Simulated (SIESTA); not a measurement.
Crystal: DyAs.

```
Dy As
1.0
     0.00000    2.89000    2.89000
     2.89000    0.00000    2.89000
     2.89000    2.89000    0.00000
Dy As
1 1
Direct
  0.00000 0.00000 0.00000
  0.50000 0.50000 0.50000
```

```yaml
Program: SIESTA 5.4.2
Task: single point
Functional: PBE
Potentials_or_basis: PseudoDojo 0.4 standard with PseudoDojo 3+ lanthanides (4f in the core) (PBE files)
Basis: DZP (energy shift 0.002 Ry)
Grid_cutoff: 800 Ry
Energy_shift: 0.002 Ry
k_mesh: 8 × 8 × 8
Occupations: fermi-dirac, width 0.05 eV
Spin: collinear spin, ferromagnetic start
Starting_moments: "[5.0, 0.0] μB"
```

On this cell: pressure 1.8 GPa; largest force zero by symmetry; net moment 0.00 μB per cell; band gap on the k mesh none (metal or under the smearing width).

The same run follows on a disturbed copy (atoms moved at random, drawn with an rms of 0.05 Å):

```
Dy As
1.0
     0.00000    2.89000    2.89000
     2.89000    0.00000    2.89000
     2.89000    2.89000    0.00000
Dy As
1 1
Direct
  0.99344 0.99226 0.99538
  0.50473 0.51182 0.47917
```

Q: What does the disturbed cell give?

A: The energy (extrapolated to zero smearing) moves by +11.7 meV/atom; pressure 2.0 GPa; largest force 0.503 eV/Å; net moment 0.00 μB per cell; band gap on the k mesh none (metal or under the smearing width).

Forces in eV/Å, atoms in the order of the input:
```
Dy   0.052 -0.078  0.493
As  -0.053  0.077 -0.494
```

Stress tensor (GPa, compression positive):
```
 1.75  0.01 -0.03
 0.01  1.75  0.06
-0.03  0.06  2.59
```

Caveats: the magnetic or orbital state may not be the lowest; semicore shells carry a single zeta, which can move pressures by several GPa and volumes by a few percent; spin-orbit coupling is left out, which moves the levels of the heavy elements; the 4f electrons are frozen in the core as for a trivalent ion, so they carry no moment and show no levels; the basis of atomic orbitals isn't converged, which shifts pressures, moduli and gaps.

Timing: two timed runs behind this (PBE single point; inputs of 2 atoms) took 2.7 min of wall time each, on one thread of Arm Neoverse V1. Launch command of the longer: `siesta < DyAs.fdf > DyAs.out 2>&1`. The hosts were shared with other jobs.
